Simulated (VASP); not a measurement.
A run of VASP 6.6.1 is set up as follows.

File INCAR:

```
PREC = Accurate ; ENCUT = 520
EDIFF = 1E-6 ; ISMEAR = 0
SIGMA = 0.05 ; LREAL = False
LASPH = True ; NELM = 100
ALGO = Normal ; ISIF = 2
LWAVE = False ; LCHARG = True
GGA = PE ; LELF = True
LVHAR = True
```

KPOINTS

```
regular mesh
0
Gamma
  9 6 6
```

The input POSCAR:

```
GaHO2
1.0
    2.9646530700      0.0000000000      0.0000000000
    0.0000000000      4.3335555800      0.0000000000
    0.0000000000      0.0000000000      4.9000694500
Ga O H
2 4 2
Direct
    0.0000000000      0.7752454800      0.0012510600
    0.5000000000      0.2247545200      0.5012510600
    0.5000000000      0.0088000100      0.8502560500
    0.0000000000      0.9911999900      0.3502560500
    0.5000000000      0.4950440100      0.1430453400
    0.0000000000      0.5049559900      0.6430453400
    0.0000000000      0.6949349600      0.5187475500
    0.5000000000      0.3050650400      0.0187475500
```

Potentials or basis: VASP PAW PBE potentials, release 64 (Ga_d, O, H).

Command:

```sh
$ cat potpaw_PBE.64/Ga_d/POTCAR potpaw_PBE.64/O/POTCAR potpaw_PBE.64/H/POTCAR > POTCAR
$ mpirun -np 1 vasp_std > vasp.out
```

Estimate the pressure.

8.6 GPa.

Predict the largest force.

0.315 eV/Å.

What does it give for the band gap on the k mesh?

3.41 eV, direct.

Forces on the atoms (eV/Å):
```
Ga   0.000 -0.012 -0.022
Ga   0.000  0.012 -0.022
O    0.000  0.120  0.052
O    0.000 -0.120  0.052
O    0.000  0.140  0.165
O    0.000 -0.140  0.165
H    0.000  0.248 -0.194
H    0.000 -0.248 -0.194
```

Timing: the PBE single point behind this (8 atoms in its input) took 56 s on one MPI rank of Intel Xeon 6975P-C (Granite Rapids). The host was shared, so the time is rough.
